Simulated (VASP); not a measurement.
# SnS (Fm-3m) in VASP: notebook

The runs below take SnS through relaxation of the atoms, single point, with PBEsol+rVV10, PBE.

Everything below comes from runs of VASP 6.6.1. Logs are shortened: lines on timing, memory, paths and dates and some standing lists are left out, and cuts for length are marked.

## Step 1: The crystal as given

The structure is cubic, space group Fm-3m (No. 225). Conventional cell: a = 5.800 Å, b = 5.800 Å, c = 5.800 Å, α = 90.00°, β = 90.00°, γ = 90.00°. Sn (site symmetry m-3m) is surrounded by 6 S at 2.90 Å. Around S (site symmetry m-3m) lie 6 Sn at 2.90 Å.

Measurements of this composition are mostly on another form, of space group No. 62.

## Step 2: Relaxation of the atoms, PBEsol+rVV10 (cell strained at random at fixed volume)

Contents of INCAR:

```
SYSTEM = SnS
PREC = Accurate
ENCUT = 520
EDIFF = 1E-7
ISMEAR = -5
SIGMA = 0.05
LREAL = .FALSE.
LASPH = .TRUE.
NELM = 60
ALGO = Normal
ISIF = 2
LWAVE = .FALSE.
LCHARG = .FALSE.
GGA = PS
LUSE_VDW = .TRUE.
IVDW_NL = 2
BPARAM = 20.0
CPARAM = 0.0093
IBRION = 2
NSW = 40
EDIFFG = -0.01
```

Contents of KPOINTS:

```
regular mesh
0
G
  8 8 8
  0 0 0
```

Contents of POSCAR:

```
SnS
1.0
    0.0313460000      2.8913240000      2.9070110000
    2.9312860000     -0.0563860000      2.9947430000
    2.8276010000      2.8753710000      0.0472990000
Sn S
1 1
Direct
    0.5000000000      0.5000000000      0.5000000000
    0.0000000000      0.0000000000      0.0000000000
```

Potentials or basis: VASP PAW PBE potentials, release 64 (Sn_d, S).

Launch:

```bash
$ cat potpaw_PBE.64/Sn_d/POTCAR potpaw_PBE.64/S/POTCAR > POTCAR
$ mpirun -np 1 vasp_std > vasp.out
```

OUTCAR:

```text
SYSTEM = SnS
   PREC = Accurate
   ENCUT = 520
   EDIFF = 1E-7
   ISMEAR = -5
   LREAL = .FALSE.
   LASPH = .TRUE.
   NELM = 60
   ISIF = 2
   GGA = PS
   IVDW_NL = 2
   BPARAM = 20.0
   IBRION = 2
   NSW = 40
   EDIFFG = -0.01

 ion  position               nearest neighbor table
   1  0.500  0.500  0.500-   2 2.86   2 2.86   2 2.91   2 2.91   2 2.93   2 2.93
   2  0.000  0.000  0.000-   1 2.86   1 2.86   1 2.91   1 2.91   1 2.93   1 2.93

  LATTYP: Found a triclinic cell.
 ALAT       =     3.9996561410
 B/A-ratio  =     1.0251323316
 C/A-ratio  =     1.0397220014
 COS(alpha) =     0.0055623996
 COS(beta)  =     0.4865202190
 COS(gamma) =     0.5043928354

  Lattice vectors:

 A1 = (   2.7962550000,  -0.0159530000,  -2.8597120000)
 A2 = (  -0.0313460000,  -2.8913240000,  -2.9070110000)
 A3 = (  -0.1036850000,   2.9317570000,  -2.9474440000)

Analysis of symmetry for initial positions (statically):
=====================================================================
 Subroutine PRICEL returns:
 Original cell was already a primitive cell.

 Routine SETGRP: Setting up the symmetry group for a
 triclinic supercell.

 Subroutine GETGRP returns: Found  2 space group operations
 (whereof  2 operations were pure point group operations)
 out of a pool of  2 trial point group operations.

The static configuration has the point symmetry S_2 .

Analysis of symmetry for dynamics (positions and initial velocities):
=====================================================================
 Subroutine PRICEL returns:
 Original cell was already a primitive cell.

 Routine SETGRP: Setting up the symmetry group for a
 triclinic supercell.

 Subroutine GETGRP returns: Found  2 space group operations
 (whereof  2 operations were pure point group operations)
 out of a pool of  2 trial point group operations.

The dynamic configuration has the point symmetry S_2 .

 Subroutine INISYM returns: Found  2 space group operations
 (whereof  2 operations are pure point group operations),
 and found     1 'primitive' translations

----------------------------------------------------------------------------------------

                                     Primitive cell

  volume of cell :      48.7780

  direct lattice vectors                    reciprocal lattice vectors
     0.031346000  2.891324000  2.907011000    -0.176589104  0.170759165  0.176062385
[... 102 lines left out ...]
   EFERMI =   0.00;   METHOD = LEGACY
   ISMEAR =    -5;   SIGMA  =   0.05  broadening in eV -4-tet -1-fermi 0-gaus
   EFERMI_NEDOS =   21; number of points for ismear=-14 and -15
   IALGO  =     38    algorithm
   IMIX   =      4    mixing-type and parameters
     AMIX     =   0.40;   BMIX     =  1.00
     AMIX_MAG =   1.60;   BMIX_MAG =  1.00
  volume/ion in A,a.u.               =      24.39       164.59
  Fermi-wavevector in a.u.,A,eV,Ry     =   1.216214  2.298312 20.125432  1.479178
  Thomas-Fermi vector in A             =   2.351576
   LORBIT       =      0    0 simple, 1 ext, 2 COOP (PROOUT), +10 PAW based schemes
   GGA     = PS    functional components
   LHFCALC =     F    Hartree Fock is set to
   AEXX    =    0.0000 exact exchange contribution
   IVDW_NL    =     2    kernel type
   BPARAM     =20.0000
   IVDW    =     0    specifies the selected vdW correction
   LEPSILON=     F    determine dielectric tensor
   LRPA    =     F    only Hartree local field effects (RPA)
 conjugate gradient relaxation of ions
 non-spin polarized calculation
 Fermi weights with tetrahedron method with Bloechl corrections
  energy-cutoff  :      520.00
  volume of cell :       48.78
 maximum number of plane-waves:      1330
   NGX = 15   NGY = 15   NGZ = 15

 number of electron      19.9999999 magnetization

 Free energy of the ion-electron system (eV)
  ---------------------------------------------------
  ext. energy  EPLUGINS =         0.00000000
  ---------------------------------------------------
  free energy    TOTEN  =        -9.27313520 eV

  energy without entropy =       -9.27313520  energy(sigma->0) =       -9.27313520

 E-fermi :   6.6406     XC(G=0): -10.0337

 val. band max:        6.5996811983   @ k =   0.0000   0.5000  -0.0000
 cond. band min:       6.8331169880   @ k =  -0.1250  -0.0000   0.3750
 fundamental gap:      0.2334357897
 Fermi energy:         6.6406012737

 k-point     1 :       0.0000    0.0000    0.0000
  band No.  band energies     occupation
      1     -15.0435      2.00000
      2     -15.0418      2.00000
      3     -15.0361      2.00000
      4     -15.0311      2.00000
      5     -15.0255      2.00000
      6      -7.5343      2.00000
      7       1.6014      2.00000
      8       3.6174      2.00000
      9       3.9678      2.00000
     10       4.0899      2.00000
     11      11.0557      0.00000
     12      11.1540      0.00000
     13      11.5861      0.00000
     14      11.9786      0.00000
[... 377 lines left out ...]
      1     -15.0581      2.00000
      2     -15.0393      2.00000
      3     -15.0294      2.00000
      4     -15.0222      2.00000
      5     -15.0154      2.00000
      6      -6.5978      2.00000
      7      -0.5128      2.00000
      8       2.7263      2.00000
      9       3.1335      2.00000
     10       3.9904      2.00000
     11       9.3598      0.00000
     12      10.0146      0.00000
     13      10.8767      0.00000
     14      11.5739      0.00000

 [... further k-points ...]

------------------------ aborting loop because EDIFF is reached ----------------------------------------

  FORCE on cell =-STRESS in cart. coord.  units (eV):
  Direction    XX          YY          ZZ          XY          YZ          ZX
  --------------------------------------------------------------------------------------
  -------------------------------------------------------------------------------------
  Total       -0.1837357     -0.8361821     -1.0112698      0.1597774      0.0956989     -0.2884357
  in kB       -6.0350387    -27.4654937    -33.2164793      5.2480990      3.1433550     -9.4740483
  external PRESSURE =     -22.2390039 kB  Pullay stress =       0.0000000 kB

 VOLUME and BASIS-vectors are now :
 -----------------------------------------------------------------------------
  energy-cutoff  :      520.00
  volume of cell :       48.78
      direct lattice vectors                 reciprocal lattice vectors
     0.031346000  2.891324000  2.907011000    -0.176589104  0.170759165  0.176062385
     2.931286000 -0.056386000  2.994743000     0.168559137 -0.168485460  0.165758712
     2.827601000  2.875371000  0.047299000     0.180874291  0.172770646 -0.173788679

 POSITION                                       TOTAL-FORCE (eV/Angst)
 -----------------------------------------------------------------------------------
      2.89512      2.85515      2.97453        -0.000000      0.000000     -0.000000
      0.00000      0.00000      0.00000         0.000000      0.000000      0.000000
 -----------------------------------------------------------------------------------
    total drift:                                0.000000      0.000000      0.000000

  FREE ENERGIE OF THE ION-ELECTRON SYSTEM (eV)
  ---------------------------------------------------
  free  energy   TOTEN  =        -9.2731352006 eV

  energy  without entropy=       -9.2731352006  energy(sigma->0) =       -9.27313520

 reached required accuracy - stopping structural energy minimisation
```

It took 2.1 min on 1 thread of Intel Xeon Platinum 8488C (Sapphire Rapids), shared host; peak memory 0.44 GiB.

Results:

- Free energy: -9.2731 eV
- Pressure after relaxing: -2.2 GPa
- Band gap on the k mesh: 0.23 eV, indirect (least direct gap 0.71 eV)

Stress tensor (GPa, compression positive):
```
-0.60  0.52 -0.95
 0.52 -2.75  0.31
-0.95  0.31 -3.32
```

Final structure:
```
Sn S
1.0
     0.03135    2.89132    2.90701
     2.93129   -0.05639    2.99474
     2.82760    2.87537    0.04730
Sn S
1 1
Direct
  0.50000 0.50000 0.50000
  0.00000 0.00000 0.00000
```

Caveat: the relaxation stopped at its first step, so nothing moved; the PAW data sets were made with another functional, which shifts forces and pressure a little; spin-orbit coupling is left out, which moves the levels of the heavy elements. A k mesh can miss the band edges.

## Step 3: Single point, PBE

Contents of INCAR:

```
SYSTEM = SnS
ALGO = Normal
EDIFF = 1E-7
ENCUT = 520
GGA = PE
ISIF = 2
ISMEAR = 0
LASPH = .True.
LCHARG = .False.
LREAL = .False.
LWAVE = .False.
NBANDS = 17
NELM = 60
PREC = Accurate
SIGMA = 0.02
```

Contents of KPOINTS:

```
k-points
0
Gamma
  8 8 8
  0 0 0
```

Contents of POSCAR:

```
SnS
1.0
    0.0000000000      2.9000000000      2.9000000000
    2.9000000000      0.0000000000      2.9000000000
    2.9000000000      2.9000000000      0.0000000000
Sn S
1 1
Direct
    0.5000000000      0.5000000000      0.5000000000
    0.0000000000      0.0000000000      0.0000000000
```

Potentials or basis: VASP PAW PBE potentials, release 64 (Sn_d, S).

Launch:

```bash
$ cat potpaw_PBE.64/Sn_d/POTCAR potpaw_PBE.64/S/POTCAR > POTCAR
$ mpirun -np 1 vasp_std > vasp.out
```

Run time: 8.5 s. Hardware: 1 thread of Intel Xeon 6975P-C (Granite Rapids), shared host; peak memory 0.17 GiB.

Results (log left out):

- Free energy: -8.7783 eV
- Pressure: 1.2 GPa
- Band gap on the k mesh: 0.63 eV, direct

Levels at points of the mesh, in eV from the valence-band top:
```
           k point  band 8  band 9  band 10  band 11  band 12  band 13
(0.00, 0.00, 0.00)   -2.61   -2.61    -2.61     4.81     4.81     4.81
(0.50, 0.00, 0.00)   -2.40   -2.40     0.00     0.63     1.44     1.44
(0.50, 0.50, 0.00)   -5.86   -4.00    -4.00     3.01     5.44     5.44
```

Caveat: spin-orbit coupling is left out, which moves the levels of the heavy elements.

## Step 4: Single point, PBE

Contents of run.py:

```python
from ase.calculators.vasp import Vasp
from ase.dft.bandgap import bandgap
from ase.io import read

atoms = read('POSCAR')
calc = Vasp(
    directory='calc',
    xc='pbe',
    pp='PBE',
    setups='recommended',
    prec='Accurate',
    encut=520,
    ediff=1e-06,
    ismear=0,
    sigma=0.02,
    lreal=False,
    lasph=True,
    nelm=60,
    algo='Normal',
    isif=2,
    lwave=False,
    lcharg=True,
    lelf=True,
    lvhar=True,
    kpts=[8, 8, 8],
    gamma=True,
)
atoms.calc = calc

print('energy (eV):', atoms.get_potential_energy())
print('free energy (eV):', atoms.get_potential_energy(force_consistent=True))
print('forces (eV/A):')
print(atoms.get_forces())
print('stress (eV/A^3, Voigt):', atoms.get_stress())
print('Fermi level (eV):', calc.get_fermi_level())
gap, top, bottom = bandgap(calc)
print('band gap (eV):', gap, 'from (spin, k, band)', top, 'to', bottom)
```

POSCAR is that of step 3.

Launch:

```bash
$ python run.py
```

It took 8.7 s on 1 thread of Intel Xeon 6975P-C (Granite Rapids), shared host; peak memory 0.18 GiB.

It converged, with:

- Free energy: -8.7783 eV
- Pressure: 1.2 GPa
- Band gap on the k mesh: 0.63 eV, direct

Levels at points of the mesh, in eV from the valence-band top:
```
           k point  band 8  band 9  band 10  band 11  band 12  band 13
(0.00, 0.00, 0.00)   -2.61   -2.61    -2.61     4.81     4.81     4.81
(0.50, 0.00, 0.00)   -2.40   -2.40     0.00     0.63     1.44     1.44
(0.50, 0.50, 0.00)   -5.86   -4.00    -4.00     3.01     5.44     5.44
```

Caveat: spin-orbit coupling is left out, which moves the levels of the heavy elements. A k mesh can miss the band edges.

## Step 5: Single point, PBE, spin-orbit coupling, no magnetisation

Contents of INCAR:

```
SYSTEM = SnS
PREC = Accurate
ENCUT = 520
EDIFF = 1E-7
ISMEAR = 0
SIGMA = 0.02
LREAL = .False.
LASPH = .True.
NELM = 100
ALGO = Normal
ISIF = 2
LWAVE = .False.
LCHARG = .False.
MAGMOM = 0 0 0 0 0 0
LORBIT = 11
LSORBIT = .True.
GGA_COMPAT = .False.
GGA = PE
NBANDS = 36
```

Contents of KPOINTS:

```
regular mesh
0
Gamma
  10 10 10
  0 0 0
```

POSCAR is that of step 4.

Potentials or basis: VASP PAW PBE potentials, release 64 (Sn_d, S).

Launch:

```bash
$ cat potpaw_PBE.64/Sn_d/POTCAR potpaw_PBE.64/S/POTCAR > POTCAR
$ mpirun -np 1 vasp_ncl > vasp.out
```

OUTCAR:

```text
SYSTEM = SnS
   PREC = Accurate
   ENCUT = 520
   EDIFF = 1E-7
   ISMEAR = 0
   LREAL = .False.
   LASPH = .True.
   NELM = 100
   ISIF = 2
   LORBIT = 11
   LSORBIT = .True.
   GGA = PE

 Found     47 irreducible k-points:

 Following reciprocal coordinates:
            Coordinates               Weight
  0.000000  0.000000  0.000000      1.000000
  0.100000  0.000000  0.000000      8.000000
  0.200000  0.000000  0.000000      8.000000
  0.300000  0.000000  0.000000      8.000000
  0.400000  0.000000  0.000000      8.000000
[... 355 lines left out ...]
     0.0000000     0.0000000     0.0000000     0.0000000     0.0000000
     0.0000000     0.0000000     0.0000000     0.0000000     0.0000000
 l=   3
     0.0000000     0.0000000     0.0000000     0.0000000     0.0000000     0.0000000     0.0000000
     0.0000000     0.0000000     0.0000000     0.0000000     0.0000000     0.0000000     0.0000000
     0.0000000     0.0000000     0.0000000     0.0000000     0.0000000     0.0000000     0.0000000
     0.0000000     0.0000000     0.0000000     0.0000000     0.0000000     0.0000000     0.0000000
     0.0000000     0.0000000     0.0000000     0.0000000     0.0000000     0.0000000     0.0000000
     0.0000000     0.0000000     0.0000000     0.0000000     0.0000000     0.0000000     0.0000000
     0.0000000     0.0000000     0.0000000     0.0000000     0.0000000     0.0000000     0.0000000

 total charge

# of ion       s       p       d       tot
------------------------------------------
    1        1.407   0.637   9.998  12.042
    2        1.361   2.309   0.000   3.669
--------------------------------------------------
tot          2.768   2.946   9.998  15.712

 magnetization (x)

# of ion       s       p       d       tot
------------------------------------------
    1       -0.000   0.000  -0.000  -0.000
    2        0.000   0.000   0.000   0.000
--------------------------------------------------
tot         -0.000   0.000  -0.000  -0.000

 magnetization (y)

# of ion       s       p       d       tot
------------------------------------------
    1       -0.000   0.000  -0.000  -0.000
    2        0.000   0.000   0.000   0.000
--------------------------------------------------
tot         -0.000   0.000  -0.000  -0.000

 magnetization (z)

# of ion       s       p       d       tot
------------------------------------------
    1       -0.000   0.000   0.000  -0.000
    2        0.000   0.000   0.000   0.000
--------------------------------------------------
tot         -0.000   0.000   0.000  -0.000
```

OSZICAR:

```text
N       E                     dE             d eps       ncg     rms          rms(c)
DAV:   1     0.187506080730E+03    0.18751E+03   -0.90204E+03  3788   0.147E+03
DAV:   2     0.198431165972E+02   -0.16766E+03   -0.15799E+03  3448   0.439E+02
DAV:   3    -0.775251224758E+01   -0.27596E+02   -0.26901E+02  3908   0.134E+02
DAV:   4    -0.910645605155E+01   -0.13539E+01   -0.13478E+01  4160   0.313E+01
DAV:   5    -0.914150040897E+01   -0.35044E-01   -0.35034E-01  4308   0.536E+00    0.587E+00
DAV:   6    -0.880797650870E+01    0.33352E+00   -0.63461E-01  4640   0.505E+00    0.370E+00
DAV:   7    -0.881292773104E+01   -0.49512E-02   -0.13235E-01  4072   0.173E+00    0.206E+00
DAV:   8    -0.881543847643E+01   -0.25107E-02   -0.15168E-02  4240   0.102E+00    0.491E-01
DAV:   9    -0.881467374366E+01    0.76473E-03   -0.17742E-03  4544   0.346E-01    0.188E-01
DAV:  10    -0.881469335999E+01   -0.19616E-04   -0.68239E-04  4528   0.154E-01    0.555E-02
DAV:  11    -0.881478862151E+01   -0.95262E-04   -0.16493E-04  3832   0.917E-02    0.334E-02
DAV:  12    -0.881478938106E+01   -0.75955E-06   -0.87505E-06  3876   0.221E-02    0.536E-03
DAV:  13    -0.881478965531E+01   -0.27425E-06   -0.12336E-06  4112   0.783E-03    0.144E-03
DAV:  14    -0.881478963108E+01    0.24224E-07   -0.18395E-07  3496   0.303E-03
   1 F= -.88147896E+01 E0= -.88147896E+01  d E =-.396399E-12  mag=     0.0000    -0.0000    -0.0000
```

It took 1.8 min on 1 thread of AMD EPYC 9R45 (Zen 5), shared host; peak memory 0.34 GiB.

The run converged, but some of its settings lie outside the range that counts as converged, so its numbers aren't taken as properties of the crystal.

Results:

| Quantity | Value |
| --- | --- |
| Free energy | -8.8148 eV |
| Pressure | 1.3 GPa |
| Valence electrons inside the program's atomic spheres | Sn 12.04; S 3.67 |

## Step 6: Single point, PBE, spin-orbit coupling, no magnetisation

Changes to INCAR since step 5:

```diff
@@ -2,3 +2,3 @@
 PREC = Accurate
-ENCUT = 520
+ENCUT = 750
 EDIFF = 1E-7
```

Contents of KPOINTS:

```
regular mesh
0
Gamma
  8 8 8
  0 0 0
```

POSCAR is that of step 5.

Potentials or basis: VASP PAW PBE potentials, release 64 (Sn_d, S).

Launch:

```bash
$ cat potpaw_PBE.64/Sn_d/POTCAR potpaw_PBE.64/S/POTCAR > POTCAR
$ mpirun -np 1 vasp_ncl > vasp.out
```

It took 2.5 min on 1 thread of AMD EPYC 9R45 (Zen 5), shared host; peak memory 0.5 GiB.

These settings aren't checked as converged: the numbers below hold their error.

Results:

| Quantity | Value |
| --- | --- |
| Free energy | -8.8202 eV |
| Pressure | 1.2 GPa |
| Valence electrons inside the program's atomic spheres | Sn 12.04; S 3.67 |

## Step 7: For comparison

An earlier run on the cell as given: functional PBEsol; potentials or basis VASP PAW PBE potentials, release 64 (Sn_d, S); cutoff 520 eV; k mesh 8 × 8 × 8; occupations fermi-dirac, width 0.05 eV; no spin polarisation.

- Pressure: -1.8 GPa
- Band gap on the k mesh: 0.67 eV, indirect (least direct gap 0.72 eV)

## Step 8: The runs side by side

```tsv
task	level	cell	smearing	ladder	gap on the mesh (eV)	pressure (GPa)
relaxation of the atoms	PBEsol+rVV10	atoms relaxed from: cell strained at random at fixed volume	tetrahedron	-	0.23	-2.2
single point	PBE	as given	gaussian 0.02 eV	-	0.63	1.2
single point	PBEsol	as given	fermi-dirac 0.05 eV	free	0.67	-1.8
```

Alike in all rows: potentials or basis VASP PAW PBE potentials, release 64 (Sn_d, S); no spin polarisation; k mesh 8 × 8 × 8; cutoff (eV) 520.

Caveats: spin-orbit coupling is left out, which moves the levels of the heavy elements; the PAW data sets were made with another functional, which shifts forces and pressure a little (some runs); the relaxation stopped at its first step, so nothing moved (some runs).

Absolute energies hang on the potentials; compare differences alone.
